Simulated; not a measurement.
Input and command of a calculation (plane waves; scalar-relativistic PAW potentials unless the input names others):

```yaml
crystal:
  lattice:
    - [0.0, 4.343478, 4.343478]
    - [4.343478, 0.0, 4.343478]
    - [4.343478, 4.343478, 0.0]
  atoms:
    - { symbol: Ba, position: [0.25, 0.25, 0.25] }
    - { symbol: Ba, position: [0.75, 0.75, 0.75] }
    - { symbol: Ta, position: [0.5, 0.5, 0.5] }
    - { symbol: Bi, position: [0.0, 0.0, 0.0] }
    - { symbol: O, position: [0.269221, 0.730779, 0.730779] }
    - { symbol: O, position: [0.730779, 0.730779, 0.269221] }
    - { symbol: O, position: [0.730779, 0.269221, 0.730779] }
    - { symbol: O, position: [0.730779, 0.269221, 0.269221] }
    - { symbol: O, position: [0.269221, 0.269221, 0.730779] }
    - { symbol: O, position: [0.269221, 0.730779, 0.269221] }
basis:
  ecutwfc: 420
kpoints:
  mp_grid: { grid: [6, 6, 6] }
hamiltonian:
  xc: pbe
  dispersion: d3bjatm
scf:
  occupations: { method: gaussian, width: 0.02 }
output:
  forces: true
  eigenvalues: true
  stress: true
relax:
  adjacent_minimum: "off"
  f_tol: 0.01
  max_steps: 80
  cell: { stress_tol: 0.05 }
```

```bash
dft run input.yaml --threads 1 --pin off --max-ram 2560MiB --backend cpu --events-out ev --progress --plain --runs-dir out
```

Abridged log:
```
Basis set: ecut = 420 eV, 3143 PW (Γ), exchange–correlation on 90×90×90 points (8 copies of the dense FFT grid, shifted against one another)
Bands: 52, of which v1, the nominal top of the filled ones, is band 42 counted from 1 (41 counted from 0)
Symmetry: 48 space group operations
k-points: 16 of 216
SCF iter   1: F=—  HF=-37645.009958 eV  |F-HF|=—  |Δ(HF+E_count)|=         —  Δρ=1.75e-3  dr2=5.24e-3  ethr=1.77e-3  ⟨swp⟩=9.4  Hψ=4066  notcnv=0  defer=2
SCF iter   2: F=—  HF=-37645.011052 eV  |F-HF|=—  |Δ(HF+E_count)|=   1.09e-3  Δρ=1.16e-3  dr2=1.46e-3  ethr=6.23e-6  ⟨swp⟩=2.9  Hψ=1766  notcnv=0  defer=46
SCF iter   3: F=—  HF=-37645.011072 eV  |F-HF|=—  |Δ(HF+E_count)|=   1.94e-5  Δρ=5.22e-4  dr2=2.81e-4  ethr=1.74e-6  ⟨swp⟩=2.0  Hψ=1071  notcnv=0  defer=46
SCF iter   4: F=—  HF=-37645.011172 eV  |F-HF|=—  |Δ(HF+E_count)|=   9.99e-5  Δρ=1.45e-4  dr2=2.58e-5  ethr=3.35e-7  ⟨swp⟩=2.0  Hψ=1120  notcnv=0  defer=46
SCF iter   5: F=—  HF=-37645.011277 eV  |F-HF|=—  |Δ(HF+E_count)|=   1.05e-4  Δρ=3.29e-5  dr2=2.27e-6  ethr=3.07e-8  ⟨swp⟩=2.0  Hψ=1420  notcnv=0  defer=46
SCF iter   6: F=-37645.011276 eV  HF=-37645.011276 eV  |F-HF|=4.25e-8  |Δ(HF+E_count)|=   1.90e-7  Δρ=6.26e-6  dr2=4.94e-8  ethr=1.19e-10  ⟨swp⟩=10.9  Hψ=4876  notcnv=0
SCF 1 converged in 6 iterations: F = -37645.011276 eV  dr2 = 4.94e-8
relax step   1: F+E_penalty+E_count = -37645.01127644 eV  Δ(F+E_penalty+E_count) = +0.000e0 eV  max|allowed force component| = 6.924e-2 eV/Å  Δτ_max = 0.0000 Å  P = -2.703 GPa  Ω = 163.886 Å³  (6 SCF iters, dr2 threshold 1.00e-7 eV, accepted)
Crystal: 10 atoms, lattice volume = 157.439 Å³
Basis set: ecut = 420 eV, 3119 PW (Γ), exchange–correlation on 90×90×90 points (8 copies of the dense FFT grid, shifted against one another)
Initial density: handed on by an earlier stage of this run
Initial wavefunctions: those handed on with the density
SCF iter   1: F=—  HF=-37645.027020 eV  |F-HF|=—  |Δ(HF+E_count)|=         —  Δρ=3.36e-3  dr2=1.05e-2  ethr=1.32e-5  ⟨swp⟩=3.3  Hψ=4306  notcnv=0  defer=1
SCF iter   2: F=—  HF=-37645.025089 eV  |F-HF|=—  |Δ(HF+E_count)|=   1.93e-3  Δρ=1.34e-3  dr2=1.83e-3  ethr=1.25e-5  ⟨swp⟩=2.2  Hψ=1484  notcnv=0  defer=1
   ...
SCF iter   2: F=—  HF=-37645.040425 eV  |F-HF|=—  |Δ(HF+E_count)|=   1.61e-5  Δρ=2.17e-5  dr2=5.34e-7  ethr=4.41e-9  ⟨swp⟩=2.0  Hψ=1318  notcnv=0
SCF iter   3: F=—  HF=-37645.040425 eV  |F-HF|=—  |Δ(HF+E_count)|=   2.04e-8  Δρ=1.16e-5  dr2=1.48e-7  ethr=6.36e-10  ⟨swp⟩=2.2  Hψ=1228  notcnv=0
SCF iter   4: F=-37645.040425 eV  HF=-37645.040425 eV  |F-HF|=6.66e-9  |Δ(HF+E_count)|=   2.81e-8  Δρ=2.81e-6  dr2=1.01e-8  ethr=2.50e-11  ⟨swp⟩=3.9  Hψ=3690  notcnv=0
SCF 6 converged in 4 iterations: F = -37645.040425 eV  dr2 = 1.01e-8
relax step   6: F+E_penalty+E_count = -37645.04042529 eV  Δ(F+E_penalty+E_count) = -3.245e-4 eV  max|allowed force component| = 1.307e-6 eV/Å  Δτ_max = 0.0000 Å  P = -0.002 GPa  Ω = 160.504 Å³  energy of the carried Pulay correction = +2.950e-4 eV  (4 SCF iters, dr2 threshold 2.10e-8 eV, accepted)
SCF iter   1: F=—  HF=-37645.040157 eV  |F-HF|=—  |Δ(HF+E_count)|=         —  Δρ=4.28e-6  dr2=1.62e-8  ethr=4.82e-7  ⟨swp⟩=3.4  Hψ=6586  notcnv=0
SCF iter   2: F=—  HF=-37645.040262 eV  |F-HF|=—  |Δ(HF+E_count)|=   1.04e-4  Δρ=2.57e-6  dr2=8.53e-9  ethr=1.93e-11  ⟨swp⟩=3.7  Hψ=2341  notcnv=0
SCF iter   3: F=—  HF=-37645.040262 eV  |F-HF|=—  |Δ(HF+E_count)|=   2.84e-9  Δρ=1.44e-6  dr2=1.93e-9  ethr=1.02e-11  ⟨swp⟩=2.0  Hψ=1120  notcnv=0
SCF iter   4: F=—  HF=-37645.040262 eV  |F-HF|=—  |Δ(HF+E_count)|=   2.14e-9  Δρ=3.30e-7  dr2=2.38e-10  ethr=2.30e-12  ⟨swp⟩=2.0  Hψ=1209  notcnv=0
SCF iter   5: F=-37645.040262 eV  HF=-37645.040262 eV  |F-HF|=7.28e-12  |Δ(HF+E_count)|=  7.28e-12  Δρ=1.67e-7  dr2=3.53e-11  ethr=1.00e-12  ⟨swp⟩=5.5  Hψ=3186  notcnv=0
SCF 7 converged in 5 iterations: F = -37645.040262 eV  dr2 = 3.53e-11
SCF converged after 5 iterations
Free energy (F): -37645.040262 eV
Harris-Foulkes:  -37645.040262 eV  (|F-HF|=7.28e-12)
Internal energy: -37645.040262 eV  (E = F + TS)
E sigma→0 (E₀):  -37645.040262 eV
Fermi energy:    11.960015 eV
  E_disp       = -2.208952  (pairwise vdW)
--- Forces (eV/Å), atoms counted from 1 ---
  atom   1  Ba     0.00000000     0.00000000     0.00000000
  atom   2  Ba     0.00000000     0.00000000     0.00000000
  atom   3  Ta     0.00000000     0.00000000     0.00000000
  atom   4  Bi     0.00000000     0.00000000     0.00000000
  atom   5  O     -0.00000809     0.00000000     0.00000000
  atom   6  O      0.00000000     0.00000000    -0.00000809
  atom   7  O      0.00000000    -0.00000809     0.00000000
  atom   8  O      0.00000809     0.00000000     0.00000000
  atom   9  O      0.00000000     0.00000000     0.00000809
  atom  10  O      0.00000000     0.00000809     0.00000000
--- Stress (GPa, compression-positive) ---
       -0.003267       0.000000       0.000000
        0.000000      -0.003267       0.000000
        0.000000       0.000000      -0.003267
  P = ⅓ Tr σ = -0.0033 GPa (-0.033 kbar)
--- Relaxed structure (5 steps of the walk, 4 accepted, 2 SCFs on fresh bases) ---
  F+E_penalty+E_count = -37645.04026160 eV   max|allowed force component| = 8.091e-6 eV/Å   (the final SCF, on the basis selected at the relaxed cell)
  cell:  # Å, volume = 160.5037 Å³
    - [0.0, 4.31338647, 4.31338647]
    - [4.31338647, 0.0, 4.31338647]
    - [4.31338647, 4.31338647, 0.0]
  atoms:
    - { symbol: Ba, position: [0.25, 0.25, 0.25] }
    - { symbol: Ba, position: [0.75, 0.75, 0.75] }
    - { symbol: Ta, position: [0.5, 0.5, 0.5] }
    - { symbol: Bi, position: [0.0, 0.0, 0.0] }
    - { symbol: O, position: [0.26893334, 0.73106665, 0.73106665] }
    - { symbol: O, position: [0.73106665, 0.73106665, 0.26893334] }
    - { symbol: O, position: [0.73106665, 0.26893334, 0.73106665] }
    - { symbol: O, position: [0.73106665, 0.26893334, 0.26893334] }
    - { symbol: O, position: [0.26893334, 0.26893334, 0.73106665] }
    - { symbol: O, position: [0.26893334, 0.73106665, 0.26893334] }
```

Apart from outputs and empty bands, the input differs from a reference run on usual settings in hamiltonian.dispersion: not typed → "d3bjatm". The reference, at the same start, ended its own course with a relaxed volume of 16.31 Å³/atom, pressure -0.03 GPa, largest force 0.007 eV/Å, gap on the mesh 2.67 eV. This run converged in 39 SCF iterations over all its steps (reference: 20) with an energy at zero smearing 219 meV/atom below the reference's (the Hamiltonian itself differs), a relaxed volume of 16.05 Å³/atom, pressure 0.00 GPa, largest force 0.000 eV/Å, gap on the mesh 2.63 eV.

The run took 74 s on 1 thread of Arm Neoverse V2 (shared host), peak memory 0.52 GiB.